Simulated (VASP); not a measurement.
Write the native input for VASP 6.6.1 that does the following.

| Quantity | Value |
| --- | --- |
| Task | single point |
| Functional | PBE |
| Potentials or basis | VASP PAW PBE potentials, release 64 (W_sv_GW, N_GW) |
| Cutoff | 450 eV |
| k mesh | 4 × 4 × 4 |
| Occupations | gaussian, width 0.02 eV |
| Spin | no spin polarisation |
| Further INCAR settings | ALGO = Fast; EDIFF = 1e-07 |

The structure of WN2 lies in POSCAR:

```
WN2
1.0
    1.4450000000      0.8342711390      5.4666666667
   -1.4450000000      0.8342711390      5.4666666667
    0.0000000000     -1.6685422780      5.4666666667
W N
1 2
Direct
    0.0000000000      0.0000000000      0.0000000000
    0.8230000000      0.8230000000      0.8230000000
    0.1770000000      0.1770000000      0.1770000000
```

These files were run (other wordings do the same):

INCAR

```
  PREC = Accurate
  ENCUT = 450
  EDIFF = 1E-7
  ISMEAR = 0
  SIGMA = 0.02
  LREAL = False
  LASPH = True
  NELM = 80
  ALGO = Fast
  ISIF = 2
  LWAVE = False
  LCHARG = False
  GGA = PE
```

KPOINTS

```
regular mesh
0
Gamma
  4 4 4
```

Potentials or basis: VASP PAW PBE potentials, release 64 (W_sv_GW, N_GW).

The run is started by

```bash
$ cat potpaw_PBE.64/W_sv_GW/POTCAR potpaw_PBE.64/N_GW/POTCAR > POTCAR
$ mpirun -np 1 vasp_std > vasp.out
```

It gave:

```
Largest force          : 0.535 eV/Å
Band gap on the k mesh : none (metal or under the smearing width)
```

Caveat: the k mesh is coarse (spacing up to 0.63 Å⁻¹), so the values aren't converged.

Wall time 23 s on 1 thread of Intel(R) Xeon(R) 6975P-C (Granite Rapids), with other jobs on the host, peak memory 0.23 GiB.
